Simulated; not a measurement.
Runs of the program on ZrO2. It takes space group P2_1/c (No. 14, monoclinic). The conventional cell has a = 5.149 Å, b = 5.202 Å, c = 5.323 Å, α = 90.00°, β = 99.16°, γ = 90.00°. Zr (site symmetry 1) is surrounded by 7 O at 2.05 to 2.27 Å. O (site symmetry 1) is surrounded by 3 Zr at 2.05 to 2.16 Å. Around O (site symmetry 1) lie 4 Zr at 2.15 to 2.27 Å.

| task | level | cell | smearing | gap on the mesh (eV) | pressure (GPa) | relaxed volume (Å³/atom) |
| --- | --- | --- | --- | --- | --- | --- |
| relaxation of cell and atoms | BLYP+D4 | relaxed | fermi-dirac 0.05 eV | 3.71 | 0.0 | 12.00 |
| single point | PBE | as given | gaussian 0.015 eV | 3.69 | 4.9 | - |
| relaxation of cell and atoms | RPBE+D3(BJ) | relaxed | fermi-dirac 0.05 eV | 3.58 | 0.0 | 10.13 |
| relaxation of cell and atoms | revPBE+D4 | relaxed | fermi-dirac 0.05 eV | (d) | 0.0 | (a) |
| relaxation of cell and atoms | PBEsol+D4 | relaxed | fermi-dirac 0.05 eV | (c) | 0.0 | 11.50 |
| relaxation of cell and atoms | PBE+D4 | relaxed | fermi-dirac 0.05 eV | 3.68 | 0.0 | 11.81 |
| relaxation of cell and atoms | RPBE+D4 | relaxed | fermi-dirac 0.05 eV | 3.77 | 0.0 | (b) |

Alike in all rows: potentials or basis built-in PAW; no spin polarisation; k mesh 5 × 5 × 5; cutoff (eV) 420.

Q: Fill in the values left out.

A: (a) 11.72; (b) 11.75; (c) 3.66; (d) 3.75.

Caveats: odd divisions of the mesh miss points on the zone boundary, where band edges often lie, so the gap on the mesh can be too wide; the plane-wave basis is chosen anew once the cell has moved, so the energies of steps on either side of that aren't comparable (some runs); the PAW data sets come from PBE, with cores solved anew for the run's functional, which leaves a small shift of forces and pressure (some runs); the volume moved by -14 % from the deposited cell, more than functionals usually miss (some runs).

A k mesh can miss the band edges, and the runs leave out spin-orbit coupling on Zr.

Wall time of the runs with 12 atoms in the input: PBE single point, 12 s; revPBE+D4 cell relaxation, 1.7 min; PBE+D4 cell relaxation, 1.7 min; PBEsol+D4 cell relaxation, 1.9 min; RPBE+D4 cell relaxation, 2.2 min; BLYP+D4 cell relaxation, 2.6 min; RPBE+D3(BJ) cell relaxation, 4.8 min. They ran on 4 threads of Intel Xeon at 2.5 GHz (Skylake/Cascade Lake). Launch command: `dft run input.yaml --threads 4 --pin off --max-ram 11264MiB --backend cpu --events-out ev --progress --plain --runs-dir out`. Each time covers all that its run computed. The hosts were shared, and the program was a development build.
